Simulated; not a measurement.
# RbCl: pressure up to the limit of the methods

One table from this session's results is given with a row withheld; the runs are named, their logs left out.

Method: DFT, PBE, PAW with the program's default frozen-core files, scalar-relativistic.

2 further runs of the same task are left out: 1 that didn't finish, 1 set aside as unsound or not needed.

## The starting structure

Symmetry: Pm-3m, No. 221, cubic system. The conventional cell has a = 3.740 Å, b = 3.740 Å, c = 3.740 Å, α = 90.00°, β = 90.00°, γ = 90.00°. Rb (site symmetry m-3m) has 8 Cl at 3.24 Å as nearest neighbours. Cl (site symmetry m-3m) has 8 Rb at 3.24 Å as nearest neighbours.

Coordinates:

```
CELL_PARAMETERS angstrom
3.74000 0.00000 0.00000
0.00000 3.74000 0.00000
0.00000 0.00000 3.74000
ATOMIC_POSITIONS crystal
Rb 0.00000 0.00000 0.00000
Cl 0.50000 0.50000 0.50000
```

Whether this phase is the stable one at these pressures isn't tested.

Atoms are numbered in the order of the input: Rb1, Cl2.

Set-up of the first run:

Contents of input.yaml:

```yaml
crystal:
  lattice:
    - [3.74, 0.0, 0.0]
    - [0.0, 3.74, 0.0]
    - [0.0, 0.0, 3.74]
  atoms:
    - { symbol: Rb, position: [0.0, 0.0, 0.0] }
    - { symbol: Cl, position: [0.5, 0.5, 0.5] }
kpoints:
  mp_grid: { grid: [8, 8, 8] }
scf:
  occupations: { method: fermi_dirac, width: 0.03 }
hamiltonian:
  xc: pbe
  pseudopotentials: { kind: paw }
output:
  forces: true
  stress: true
relax:
  f_tol: 0.01
  max_steps: 30
```

The run is started by

```console
dft run input.yaml --threads 1 --pin off --max-ram 2048MiB --backend cpu --events-out ev --progress --plain --runs-dir out
```

Among the steps run: Atoms relaxed at the given volume, PAW; Volume scaled by 1, PAW; Atoms relaxed at 0.7 of the volume, PAW; Volume scaled by 0.7, PAW; Atoms relaxed at 0.6 of the volume, PAW; Volume scaled by 0.6, PAW; Atoms relaxed at 0.55 of the volume, PAW; Volume scaled by 0.55, PAW.

One of the session's tables, all rows but one given; the rest of the session is left out.

| method | volume over the first | volume (Å³/atom) | pressure (GPa) | gap (eV) |
| --- | --- | --- | --- | --- |
| PAW | 1 | 26.157 | 5.53 | 5.76 |
| PAW | 0.7 | ? | ? | ? |
| PAW | 0.6 | 15.694 | 67.23 | 3.95 |
| PAW | 0.55 | 14.386 | 92.42 | 3.24 |

Estimate the missing values for PAW, 0.7.

**Answer.** volume (Å³/atom): 18.310; pressure (GPa): 36.51; gap (eV): 4.92. In the column «volume (Å³/atom)» it lies between PAW, 0.6 (15.694) and PAW, 1 (26.157).

Caveats from the session: Warnings in the runs' records: stress scf threshold loose, gradients without spin orbit.

Timing: 8 timed runs behind this (inputs of 2 atoms) needed 1.1 to 3.5 s of wall time each (median 2.2 s), on one thread of Arm Neoverse V1. The hosts were shared with other jobs. The program was a development build.
